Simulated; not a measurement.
**SCF settings and convergence: MnIr**

MnIr is taken as an experimental structure (space group P4/mmm), 2 atoms in the cell. Source: COD entry 1537920; it may be a high-temperature, high-pressure or metastable form.

```
Mn Ir
1.0
     2.72590    0.00000    0.00000
     0.00000    2.72590    0.00000
     0.00000    0.00000    3.64300
Mn Ir
1 1
Cartesian
  1.3629 1.3629 1.8215
  0.0000 0.0000 0.0000
```

Site labels below count the atoms in this order, from 1.

These are results of DFT, PBE, PAW, plane waves, scalar-relativistic, not measurements.

| Item | Value |
| --- | --- |
| Plane-wave cutoff | 420 eV |
| k-point mesh | 10×10×8 (Γ-centred) |
| Occupations | Gaussian smearing, 0.05 eV |
| Spin | collinear, starting moments Mn1 4.50, Ir2 1.00 μB |

Site moments are integrals over atomic spheres and don't add up to the total.

The starting density is a sum of atomic densities. β is the mixing step of the charge; the magnetisation has a step of its own, which the program sets unless it is named.

With one magnetic atom in the cell its copies can only be parallel; orders in a larger cell may lie lower. Only one magnetic start was run, with no search, so the state need not be the lowest.

The run was started with:
```sh
dft run input.yaml --threads 2 --pin off --max-ram 5120MiB --backend cpu --events-out ev --progress --plain --runs-dir out
```

Machine: 2 threads of Intel(R) Xeon(R) 6975P-C (Granite Rapids), on a shared host.

One run per row. The search for lower states is off throughout, and rows that name a mixer don't switch to direct minimisation unless they say so. “A, then B” is a new run with the settings A changed by B. Counts include iterations that the program adds to test a close or to solve more bands, and some failed runs stop two short of their limit.

| settings | iteration limit | outcome | wall time (s) | result against the default run |
| --- | --- | --- | --- | --- |
| default SCF settings | default | converged in 20 iterations | 4 | reference |
| Methfessel–Paxton smearing, width 1.2 eV | 50 | converged in 20 iterations | 4.2 | free energy shifted by -9.5 meV/atom, zero-width estimate shifted by -7.3 meV/atom, pressure -3.7 GPa against -1.1, moments Mn1 2.41, Ir2 -0.07 μB against Mn1 2.61, Ir2 -0.11 |
| Fermi–Dirac smearing, width 0.3 eV | 50 | converged in 20 iterations | 3.8 | free energy shifted by -197 meV/atom, zero-width estimate shifted by -2.8 meV/atom, pressure -5.1 GPa against -1.1, moments Mn1 1.96, Ir2 -0.07 μB against Mn1 2.61, Ir2 -0.11 |
| Fermi–Dirac width 0.001 eV, no switch to direct minimisation | 50 | converged in 32 iterations | 6.7 | free energy shifted by +0.7 meV/atom, zero-width estimate shifted by +0.1 meV/atom |
| Anderson, β 0.5, backtracking line search | 50 | converged in 24 iterations | 5.9 | the same free energy |
| Broyden, β 0.1, history 3, no preconditioner | 50 | converged in 43 iterations | 7.4 | the same free energy |
| linear mixing, β 0.3, no preconditioner | 50 | not converged after 50 iterations | 16 | cycles |
| linear mixing, β 0.3, no preconditioner, then β lowered to 0.075 | 50 | not converged after 50 iterations | 7.3 | slow |
| linear mixing, β 0.3, no preconditioner, then Kerker preconditioner added | 50 | converged in 46 iterations | 6.2 | the same free energy |
| linear mixing, β 0.3, no preconditioner, then mixing history raised to 8 | 50 | converged in 23 iterations | 6 | the same free energy |
| 0 bands beyond the filled ones | 50 | input refused | 0.07 | inconsistent input (scf.n_extra_bands): n_bands = 16 cannot host the net starting moment ∣Σ_I m_I∣ = 5.5000 μB: [...] |
| 0 bands beyond the filled ones, then 12 bands beyond the filled ones | 50 | converged in 21 iterations | 4.5 | the same free energy |
| Anderson, β 0.2, history 12, no preconditioner | 50 | converged in 25 iterations | 4.2 | the same free energy |
| linear mixing, β 0.5, no preconditioner | 50 | not converged after 50 iterations | 21 | cycles |
| linear mixing, β 0.5, no preconditioner, then Kerker preconditioner added | 50 | not converged after 50 iterations | 14 | cycles |
| linear mixing, β 0.5, no preconditioner, then β lowered to 0.125 | 50 | not converged after 50 iterations | 7.2 | slow |
| linear mixing, β 0.5, no preconditioner, then mixing history raised to 8 | 50 | converged in 19 iterations | 4.5 | the same free energy |
| Anderson, β 1.0, history 8, no preconditioner | 50 | converged in 15 iterations | 3.4 | the same free energy |

With the default settings (MSR1 mixing, preconditioner none) the run converges, spin-polarised on one atom of the cell, site moments Mn1 2.61, Ir2 -0.11 μB, total 2.51 μB per cell, no gap on the k-mesh. At the default threshold and band count the same state takes 15 iterations at best (“Anderson, β 1.0, history 8, no preconditioner”) and 46 at worst (“linear mixing, β 0.3, no preconditioner, then Kerker preconditioner added”). 6 of 18 runs gave no result.
